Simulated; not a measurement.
# ThS2: a single-point run

Wanted: field gradients for ThS2.

Program: an electronic-structure code. Level of theory: DFT, PBE, plane-wave PAW, default files, scalar-relativistic. These are calculated values, not measurements.

1 further run of the same task is left out (it didn't finish).

## (1) Starting point

The structure is orthorhombic, space group Pnma (No. 62). The conventional cell has a = 7.267 Å, b = 4.273 Å, c = 8.615 Å, α = 90.00°, β = 90.00°, γ = 90.00°. Th (site symmetry m) has 9 S at 2.80 to 3.24 Å as nearest neighbours. S (site symmetry m) is surrounded by 4 Th at 2.80 to 2.85 Å. S (site symmetry m) has 5 Th at 2.95 to 3.24 Å as nearest neighbours.

As a file:

```cif
data_structure
_symmetry_space_group_name_H-M 'P 1'
_symmetry_Int_Tables_number 1
_cell_length_a 7.2670
_cell_length_b 4.2730
_cell_length_c 8.6150
_cell_angle_alpha 90.000
_cell_angle_beta 90.000
_cell_angle_gamma 90.000
_cell_volume 267.51
loop_
_atom_site_label
_atom_site_type_symbol
_atom_site_fract_x
_atom_site_fract_y
_atom_site_fract_z
_atom_site_occupancy
Th1 Th 0.24745 0.25000 0.11982 1
Th2 Th 0.25255 0.75000 0.61982 1
Th3 Th 0.74745 0.25000 0.38018 1
Th4 Th 0.75255 0.75000 0.88018 1
S1 S 0.85970 0.25000 0.06980 1
S2 S 0.64030 0.75000 0.56980 1
S3 S 0.35970 0.25000 0.43020 1
S4 S 0.14030 0.75000 0.93020 1
S5 S 0.97030 0.25000 0.66620 1
S6 S 0.52970 0.75000 0.16620 1
S7 S 0.47030 0.25000 0.83380 1
S8 S 0.02970 0.75000 0.33380 1
```

## (2) The run

Input file input.yaml:

```yaml
crystal:
  lattice:
    - [7.267, 0.0, 0.0]
    - [0.0, 4.273, 0.0]
    - [0.0, 0.0, 8.615]
  atoms:
    - { symbol: Th, position: [0.24745, 0.25, 0.11982] }
    - { symbol: Th, position: [0.25255, 0.75, 0.61982] }
    - { symbol: Th, position: [0.74745, 0.25, 0.38018] }
    - { symbol: Th, position: [0.75255, 0.75, 0.88018] }
    - { symbol: S, position: [0.8597, 0.25, 0.0698] }
    - { symbol: S, position: [0.6403, 0.75, 0.5698] }
    - { symbol: S, position: [0.3597, 0.25, 0.4302] }
    - { symbol: S, position: [0.1403, 0.75, 0.9302] }
    - { symbol: S, position: [0.9703, 0.25, 0.6662] }
    - { symbol: S, position: [0.5297, 0.75, 0.1662] }
    - { symbol: S, position: [0.4703, 0.25, 0.8338] }
    - { symbol: S, position: [0.0297, 0.75, 0.3338] }
kpoints:
  mp_grid: { grid: [4, 7, 4] }
scf:
  occupations: { method: fermi_dirac, width: 0.02 }
  max_iter: 60
hamiltonian:
  xc: pbe
  pseudopotentials: { kind: paw }
output:
  forces: true
  stress: true
  populations: true
  efg: { quadrupole_moments_barn: { S: -0.0694 }, contact_densities: true }
basis:
  ecutwfc: "80 eV"
```

On the command line:

```bash
dft run input.yaml --threads 1 --pin off --max-ram 3072MiB --backend cpu --events-out ev --progress --plain --runs-dir out
```

**Question.** How will this run end, and is anything wrong with its input?

This run ends as converged, with warnings (cutoff below recommended, gradients without spin orbit). It gives a pressure of 17 GPa, which is large; a structure far from rest gives such values too, whatever the setting.

Look at the input: basis.ecutwfc is 80 eV. With so few plane waves the basis is incomplete by a wide margin. The potentials' recommended cutoff is 420 eV.

Run again and compare: delete basis.ecutwfc (the default then holds).

Time and hardware: of two timed runs behind this (inputs of 12 atoms), the shorter took 9.8 s of wall time and the longer 49 s, on one thread of Intel Xeon Platinum 8259CL (Skylake/Cascade Lake). The hosts were shared with other jobs. The program was a development build.
